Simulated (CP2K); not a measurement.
Runs of CP2K 2026.2 on Fe. It takes space group Im-3m (No. 229, cubic). The conventional cell has a = 2.886 Å, b = 2.886 Å, c = 2.886 Å, α = 90.00°, β = 90.00°, γ = 90.00°. Fe (site symmetry m-3m) has 8 Fe at 2.50 Å as nearest neighbours. 

```csv
task,level,potentials or basis,cell,smearing,EPS_DEFAULT,NGRIDS,basis sets,potentials,points a segment of the path (NPOINTS),pressure (GPa),moment (μB)
band structure,LDA,GTH_POTENTIALS Fe GTH-PADE-q16; TZVP-MOLOPT-PBE-GTH basis,as given,fermi-dirac 0.05 eV,1.0E-10,5,Fe TZVP-MOLOPT-PBE-GTH-q16,Fe GTH-PADE-q16 of GTH_POTENTIALS,6,(a),2.51
single point,PBEsol,POTENTIAL_UZH Fe GTH-PBE-q16; TZVP-MOLOPT-PBE-GTH basis,as given,fermi-dirac 0.05 eV,1.0E-10,4,Fe TZVP-MOLOPT-PBE-GTH-q16,Fe GTH-PBE-q16 of POTENTIAL_UZH,-,-12.2,2.49
band structure,PBEsol,POTENTIAL_UZH Fe GTH-PBE-q16; TZVP-MOLOPT-PBE-GTH basis,as given,fermi-dirac 0.1 eV,1.0E-9,4,Fe TZVP-MOLOPT-PBE-GTH-q16,Fe GTH-PBE-q16 of POTENTIAL_UZH,8,-12.5,2.47
single point,PBEsol,POTENTIAL_UZH Fe GTH-PBE-q16; TZVP-MOLOPT-PBE-GTH basis,as given,fermi-dirac 0.05 eV,1.0E-10,5,Fe TZVP-MOLOPT-PBE-GTH-q16,Fe GTH-PBE-q16 of POTENTIAL_UZH,-,-12.2,2.49
band structure,r2SCAN,POTENTIAL_UZH Fe GTH-SCAN-q16; TZVP-MOLOPT-SCAN-GTH basis,as given,fermi-dirac 0.01 eV,1.0E-9,5,Fe TZVP-MOLOPT-SCAN-GTH-q16,Fe GTH-SCAN-q16 of POTENTIAL_UZH,8,1.3,2.77
single point,PBEsol,POTENTIAL_UZH Fe GTH-PBE-q16; TZVP-MOLOPT-PBE-GTH basis,cell strained at random at fixed volume,fermi-dirac 0.05 eV,1.0E-10,4,Fe TZVP-MOLOPT-PBE-GTH-q16,Fe GTH-PBE-q16 of POTENTIAL_UZH,-,-12.1,2.49
```

Alike in all rows: spin collinear, ferromagnetic start; k mesh 13 × 13 × 13.

Task: Estimate the missing entries.

Result: (a) -19.0.

Caveats: the basis of atomic orbitals isn't converged, which shifts pressures, moduli and gaps; the potentials were made for another functional, which shifts forces and pressure (some runs).

Wall times: PBEsol band structure, 3.5 min; LDA band structure, 3.9 min; r2SCAN band structure, 11 min; PBEsol single point (3 runs), 5.3 to 14 min each. They ran on one thread of Arm Neoverse V2. Launch command of the longest: `OMP_NUM_THREADS=1 cp2k.psmp -i fe_scf.inp -o fe_scf.out`. Each time covers all that its run computed. The hosts were shared, so the times are rough.
